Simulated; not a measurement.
The system is AlCu.

```
CELL_PARAMETERS angstrom
4.05572 0.00000 0.00000
2.01030 5.98666 0.00000
2.02130 2.08932 5.61687
ATOMIC_POSITIONS crystal
Cu 0.10905 0.22745 0.55437
Cu 0.89095 0.77255 0.44563
Cu 0.26030 0.75849 0.72417
Cu 0.73970 0.24151 0.27583
Cu 0.00000 0.00000 0.00000
Al 0.37683 0.00623 0.23941
Al 0.62317 0.99377 0.76059
Al 0.15485 0.53952 0.15042
Al 0.84515 0.46048 0.84958
Al 0.50000 0.50000 0.50000
```

The cell comes from a database or a generator and needn't be the stable form of this composition.

- Program: an electronic-structure code
- Task: relaxation of cell and atoms
- Functional: PBE
- Potentials or basis: all-electron LAPW, scalar-relativistic
- Basis error allowed: 0.002 eV/atom
- k mesh: 6 × 4 × 4
- Occupations: fermi-dirac, width 0.05 eV
- Spin: no spin polarisation

At the start: volume 13.64 Å³/atom.

Q: How do energy, volume and symmetry change on relaxing?

A: Over 5 steps the energy falls by 6.2 meV/atom and the volume is 14.11 Å³/atom (+3.5 %); space group C2/m (No. 12, to 0.05 Å).

Step by step:
```
step  energy change (eV)  largest force (eV/Å)  volume (Å³)
   1              0.0000                0.0682       136.38
   2             -0.0532                0.0289       139.37
   3             -0.0616                0.0128       141.02
   4             -0.0617                0.0040       141.13
   5             -0.0617                0.0041       141.13
```

Final structure:
```yaml
crystal:
  lattice:
    - [4.09572, 0.00233, 0.00978]
    - [2.03358, 6.06180, -0.00993]
    - [2.05599, 2.10244, 5.68521]
  atoms:
    - { symbol: Cu, position: [0.10877, 0.22778, 0.55462] }
    - { symbol: Cu, position: [0.89123, 0.77222, 0.44538] }
    - { symbol: Cu, position: [0.25836, 0.75873, 0.72504] }
    - { symbol: Cu, position: [0.74164, 0.24127, 0.27496] }
    - { symbol: Cu, position: [0.00000, 0.00000, 0.00000] }
    - { symbol: Al, position: [0.37776, 0.00414, 0.24027] }
    - { symbol: Al, position: [0.62224, 0.99586, 0.75973] }
    - { symbol: Al, position: [0.15618, 0.53904, 0.14968] }
    - { symbol: Al, position: [0.84382, 0.46096, 0.85032] }
    - { symbol: Al, position: [0.50000, 0.50000, 0.50000] }
```

Caveat: the k mesh is thin for a metal, which can move the energy by tens of meV per atom.

Time and hardware: the PBE cell relaxation behind this (10 atoms in its input) took 3.6 min on 8 threads of Intel Xeon at 2.5 GHz (Skylake/Cascade Lake), with a peak memory of 1.9 GiB. Launch command: `dft run input.yaml --threads 8 --pin off --max-ram 24576MiB --backend cpu --events-out ev --progress --plain --runs-dir out`. The host was shared with other jobs. The program was a development build.
